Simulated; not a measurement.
# Si2Mo (001): surface energy and levels, part 3 of 3

The task, for Si2Mo: cut the (001) surface, relax it and get its surface energy and levels.

DFT PBEsol, scalar-relativistic, plane waves, PAW. The steps go on from the part before.

### 6 A further run, with the input changed

input.yaml

```yaml
crystal:
  lattice:
    - [3.1900701696, 0.0, 0.0]
    - [0.0, 3.1900701696, 0.0]
    - [0.0, 0.0, 25.4015074039]
  atoms:
    - { symbol: Si, position: [0.0, 0.0, 0.2993749721] }
    - { symbol: Mo, position: [0.5, 0.5, 0.3470525566] }
    - { symbol: Si, position: [0.0, 0.0, 0.3975143272] }
    - { symbol: Si, position: [0.5, 0.5, 0.4486785818] }
    - { symbol: Mo, position: [0.0, 0.0, 0.4999995159] }
    - { symbol: Si, position: [0.5, 0.5, 0.5513212987] }
    - { symbol: Si, position: [0.0, 0.0, 0.6024857289] }
    - { symbol: Mo, position: [0.5, 0.5, 0.6529478983] }
    - { symbol: Si, position: [0.0, 0.0, 0.7006251205] }
basis:
  ecutwfc: 420
kpoints:
  mp_grid: { grid: [11, 11, 1] }
hamiltonian:
  xc: pbesol
  pseudopotentials: { kind: nc }
scf:
  occupations: { method: gaussian, width: 0.1 }
  max_iter: 50
output:
  forces: true
  eigenvalues: true
efield:
  axis: 3
  dipole_correction: true
  ramp_width: 0.04
magnetization:
  spin_polarized: true
  spin_orbit: true
```

Started as:

```bash
$ dft run input.yaml --threads 1 --pin off --max-ram 2560MiB --backend cpu --events-out ev --progress --plain --runs-dir out
```

The log of the run:

```text
Error: 2 input errors — fix all and re-run
  1. inconsistent input (magnetization.spin_orbit, magnetization.noncollinear): true requires noncollinear: true — spin–orbit coupling acts on 2-spinor wavefunctions; set both flags
  2. inconsistent input (magnetization.spin_orbit, hamiltonian.pseudopotentials.kind): true requires a fully-relativistic hamiltonian.pseudopotentials.kind (nc_fr or paw_fr), or kind: all_electron without datasets and paw, which then solves Dirac's equation on LAPW. paw_fr resolves this project's PAW files (source: dft) by j as it reads them
```

Wall time 0.04 s (1 thread of Arm Neoverse N1, shared host); peak memory 0.031 GiB.

### 7 Reading the log

Nothing was computed: the input was turned down at the start. The line that matters: «2 input errors — fix all and re-run 1. inconsistent input (magnetization.spin_orbit, magnetization.noncollinear): true requires noncollinear: true — spin–orbit coupling acts on 2-spinor wavefunctions; set both flags»

The suspect setting: magnetization.spin_orbit is true. Spin-orbit coupling needs two-component spinors and fully relativistic potentials, and the input doesn't provide both.

The cure: delete magnetization.spin_orbit (the default then holds).

### 8 Surface energy and levels of (001)

The surface energy is (E_slab − N·E_bulk) / 2A, with N = 9 atoms and A = 10.18 Å².

|  | as cut | relaxed |
| --- | --- | --- |
| surface energy, mean of both faces | 2.68 J/m² | 2.63 J/m² |
| work function | 4.54 eV | 4.47 eV |
| dipole along +c (e·Å/cell) | 0.000 | 0.000 |

How the layers moved (bottom to top):

```csv
plane,atoms,"spacing to the next, as cut (Å)",relaxed (Å),change (%),rumpling (Å)
1,Si,1.290,1.211,-6.1,0.000
2,Mo,1.290,1.282,-0.6,0.000
3,Si,1.331,1.300,-2.3,0.000
4,Si,1.290,1.304,+1.1,0.000
5,Mo,1.290,1.304,+1.1,0.000
6,Si,1.331,1.300,-2.3,0.000
7,Si,1.290,1.282,-0.6,0.000
8,Mo,1.290,1.211,-6.1,0.000
9,Si,,,,0.000
```

### 9 Results

What follows sums up all 3 parts.

```
                                 quantity      value
surface energy, (001), cut with Si on top  2.63 J/m²
 work function, (001), cut with Si on top    4.47 eV
```

**Reading.** The outermost spacing of (001) contracts by 6.1 %, and relaxation gains 0.053 J/m² a face.
